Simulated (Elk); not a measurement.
**Deforming BaS**

```xyz
2
Lattice="0.0000 3.2257 3.2257 3.2257 0.0000 3.2257 3.2257 3.2257 0.0000" Properties=species:S:1:pos:R:3 pbc="T T T"
Ba    0.0000    0.0000    0.0000
S     3.2257    3.2257    3.2257
```

Atoms are numbered in the order listed.

The cell is the one relaxed in the Materials Project (mp-1500), not relaxed further here; entries there can be hypothetical.

No spin–orbit coupling, which matters for the heavy atoms here.

The calculation used DFT, PBE, all-electron APW+lo, Dirac cores, scalar-relativistic bands (Elk 11.2.3 with local patches).

The runs use a Γ-centred 8×8×8 k mesh, Fermi–Dirac smearing of 0.0272 eV, R·Kmax = 8 on the mean sphere radius, lmax = 10, no spin polarisation; Elk's stock basis has no local orbital for empty d or f shells, so empty levels can lie too high; no run of a second program bears this one out, and levels, gaps and moments can depend on Elk's basis and start.

x, y and z are the Cartesian axes of the cell as listed; fractional coordinates follow a strain, and an engineering shear is twice the off-diagonal strain component.

Vzz stands for the principal value of largest size of the field-gradient tensor, whatever its axis.

No spin–orbit coupling: at heavy atoms the gradients can be off by tens of per cent for that reason.

**Question.** With this change (z strained by -2 % at fixed volume), what becomes of the field gradients and gap?

**Answer.** Vzz in 10²¹ V/m²: Ba1 0 → -3.62 (η = 0.00), S2 0 → -1.09 (η = 0.00); gap on the k mesh 2.26 → 2.18 eV.

With atom 1 (Ba) moved by (0.0400, 0.0000, 0.0000) Å: Vzz in 10²¹ V/m²: Ba1 0 → -0.05 (η = 0.00), S2 0 → -0.03 (η = 0.00); gap on the k mesh 2.26 → 2.26 eV.

Run times: 3 timed runs behind this (inputs of 2 atoms) took 47 s to 1.8 min of wall time each, on one thread (processor not recorded). Launch command of the longest: `OMP_NUM_THREADS=1 elk`.
